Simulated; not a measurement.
The cell is the one relaxed in the Materials Project (mp-1708), not relaxed further here; entries there can be hypothetical.

An input for YTe: DFT, PBEsol, PAW with the program's default frozen-core files, scalar-relativistic. The PAW files were made with PBE; their cores are remade for this functional.

Command: `dft run input.yaml --threads 1 --pin off --max-ram 2048MiB --backend cpu --events-out ev --progress --plain --runs-dir out` The run took 11 s on 1 thread of Intel(R) Xeon(R) 6975P-C (Granite Rapids), with other jobs on the host, peak memory 0.47 GiB.

```yaml
crystal:
  lattice:
    - [0.0, 3.08033751, 3.08033751]
    - [3.08033751, 0.0, 3.08033751]
    - [3.08033751, 3.08033751, 0.0]
  atoms:
    - { symbol: "Y", position: [0.0, 0.0, 0.0] }
    - { symbol: Te, position: [0.5, 0.5, 0.5] }
kpoints:
  mp_grid: { grid: [9, 9, 9] }
  band_path:
    path:
      - [0.0, 0.0, 0.0]
      - [0.5, 0.0, 0.5]
      - [0.625, 0.25, 0.625]
      - [0.375, 0.375, 0.75]
      - [0.0, 0.0, 0.0]
      - [0.5, 0.5, 0.5]
      - [0.5, 0.25, 0.75]
      - [0.5, 0.0, 0.5]
    npoints: 14
scf:
  occupations: { method: fermi_dirac, width: 0.08 }
hamiltonian:
  xc: pbesol
  pseudopotentials: { kind: paw }
output:
  forces: true
  stress: true
  eigenvalues: true
  efg: { contact_densities: true }
  populations: true
  bader: true
  dos: { projected: true, de: 0.2, e_range: [-14, 8] }
  write_density: true
  write_potential: true
  elf: true
  volumetric_format: npy
```

Set-up and iterations as logged by the program (the results part is left out, to be predicted):

```
Engine: dft
Pseudopotentials: kind: paw
Pseudopotential: Y, paw, valence charge 11, recommended cutoff 420 eV (normal)
Pseudopotential: Te, paw, valence charge 16, recommended cutoff 420 eV (normal)
Functional definition: PBEsol
  exchange = pbesol_x
  correlation = pbesol_c
Crystal: 2 atoms, lattice volume = 58.455 Å³
Basis set: ecut = 420 eV, 1139 PW (Γ), exchange–correlation on 60×60×60 points (8 copies of the dense FFT grid, shifted against one another)
Bands: 18, of which v1, the nominal top of the filled ones, is band 14 counted from 1 (13 counted from 0)
Symmetry: 48 space group operations
Space group: Fm-3m (ITA 225), of the structure as read, at distance tolerance 3.9e-5 Å
k-points: 35 of 729
Non-local potential: Y, projectors of the file, l = 0: 3, l = 1: 2, l = 2: 2, l = 3: 1
Non-local potential: Te, projectors of the file, l = 0: 2, l = 1: 2, l = 2: 2, l = 3: 2
PAW form: soft (Blöchl's): semilocal exchange-correlation on the pseudo side does not see the compensation charge
PAW frozen core: Y, regenerated for the run's functional, and the local potential with it (the file was generated under x = pbe(κ = 0.804, μ = 0.2195149727645171), c = pbe(β = 0.06672455060314922))
PAW frozen core: Te, regenerated for the run's functional, and the local potential with it (the file was generated under x = pbe(κ = 0.804, μ = 0.2195149727645171), c = pbe(β = 0.06672455060314922))
PAW one-centre angular grid: Y, 590 points (default); XC on 64 Gauss nodes
PAW one-centre angular grid: Te, 590 points (default); XC on 64 Gauss nodes
Initial density: superposition of atomic densities (neutral atoms: chi_scale 0, normalization atom), corrected by the library's trained network
Initial wavefunctions: pseudopotential atomic-orbital guess
Functional: x = pbesol(κ = 0.804, μ = 0.12345679012345678), c = pbesol(β = 0.046)
SCF iter   1: F=—  HF=-10699.342377 eV  |F-HF|=—  |Δ(HF+E_count)|=         —  Δρ=2.38e-3  dr2=3.73e-3  ethr=1.77e-3  ⟨swp⟩=6.2  Hψ=7254  notcnv=0  defer=1
automatic band count: the SCF goes on with 22 bands, as 18 were too few: the levels above may hold too much charge
SCF iter   2: F=—  HF=-10699.340422 eV  |F-HF|=—  |Δ(HF+E_count)|=   1.95e-3  Δρ=1.55e-3  dr2=1.81e-3  ethr=1.38e-5  ⟨swp⟩=2.1  Hψ=1228  notcnv=0  defer=2
SCF iter   3: F=—  HF=-10699.340109 eV  |F-HF|=—  |Δ(HF+E_count)|=   3.13e-4  Δρ=4.88e-4  dr2=1.09e-4  ethr=6.72e-6  ⟨swp⟩=2.0  Hψ=1167  notcnv=0  defer=2
SCF iter   4: F=—  HF=-10699.340002 eV  |F-HF|=—  |Δ(HF+E_count)|=   1.07e-4  Δρ=2.24e-4  dr2=4.55e-5  ethr=4.05e-7  ⟨swp⟩=2.0  Hψ=1180  notcnv=0  defer=2
SCF iter   5: F=—  HF=-10699.339988 eV  |F-HF|=—  |Δ(HF+E_count)|=   1.33e-5  Δρ=1.37e-4  dr2=1.45e-5  ethr=1.68e-7  ⟨swp⟩=1.3  Hψ=835  notcnv=0  defer=2
SCF iter   6: F=—  HF=-10699.339983 eV  |F-HF|=—  |Δ(HF+E_count)|=   5.53e-6  Δρ=4.99e-5  dr2=1.61e-6  ethr=5.36e-8  ⟨swp⟩=2.8  Hψ=1146  notcnv=0  defer=2
SCF iter   7: F=-10699.339982 eV  HF=-10699.339982 eV  |F-HF|=7.62e-8  |Δ(HF+E_count)|=   8.65e-7  Δρ=9.47e-6  dr2=6.07e-8  ethr=3.70e-10  ⟨swp⟩=10.6  Hψ=4991  notcnv=0
```

Spin polarisation is left out, and whether a magnetic state lies lower isn't shown here.

Q: What pressure will this run report?

A: -2.48 GPa (positive in compression).

Q: Is there a band gap?

A: none: with an odd electron count and no spin polarisation the bands can't all be full, a metal in this set-up (spin order or a larger cell could open a gap).
